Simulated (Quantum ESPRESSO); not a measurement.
SiC (Moissanite 3C), 2 atoms in the cell. The structure is cubic, space group F-43m (No. 216). The conventional cell has a = 4.358 Å, b = 4.358 Å, c = 4.358 Å, α = 90.00°, β = 90.00°, γ = 90.00°. Si (site symmetry -43m) has 4 C at 1.89 Å as nearest neighbours. C (site symmetry -43m) is surrounded by 4 Si at 1.89 Å. 

| Property | Result |
| --- | --- |
| Program | Quantum ESPRESSO 7.5 |
| Task | phonons |
| Functional | PBE |
| Dispersion | D3(BJ) |
| Potentials or basis | PseudoDojo 0.4.1 SR PBE standard |
| Cutoff | 1116 eV |
| Density cutoff | 4463 eV |
| k mesh | 6 × 6 × 6, shifted |
| Occupations | fermi-dirac, width 0.05 eV |
| Spin | no spin polarisation |
| Mixing beta | 0.5 |
| Most SCF iterations | 120 |
| SCF threshold | 4e-10 Ry |

Potentials or basis: PseudoDojo 0.4.1 SR PBE standard.

Command:

```bash
$ OMP_NUM_THREADS=1 pw.x -in pw.in > pw.out
$ OMP_NUM_THREADS=1 pw.x -in relax.in > relax.out
$ OMP_NUM_THREADS=1 pw.x -in scf2.in > scf2.out
$ OMP_NUM_THREADS=1 d3hess.x -in d3hess.in > d3hess.out
$ OMP_NUM_THREADS=1 ph.x -in ph.in > ph.out
$ OMP_NUM_THREADS=1 dynmat.x -in dynmat.in > dynmat.out
$ OMP_NUM_THREADS=1 dynmat.x -in dynmat_lo.in > dynmat_lo.out
```

Hardware: 1 thread of Intel(R) Xeon(R) Platinum 8488C (Sapphire Rapids), with other jobs on the host.

**Question.** How long does it take, and how much memory?

**Answer.** Wall time 110 s on 1 thread of Intel(R) Xeon(R) Platinum 8488C (Sapphire Rapids), with other jobs on the host, peak memory 0.06 GiB. Counts: scf iterations 41, k pools 1, bands 9, ion steps 3, k points 28, g dense 14067.
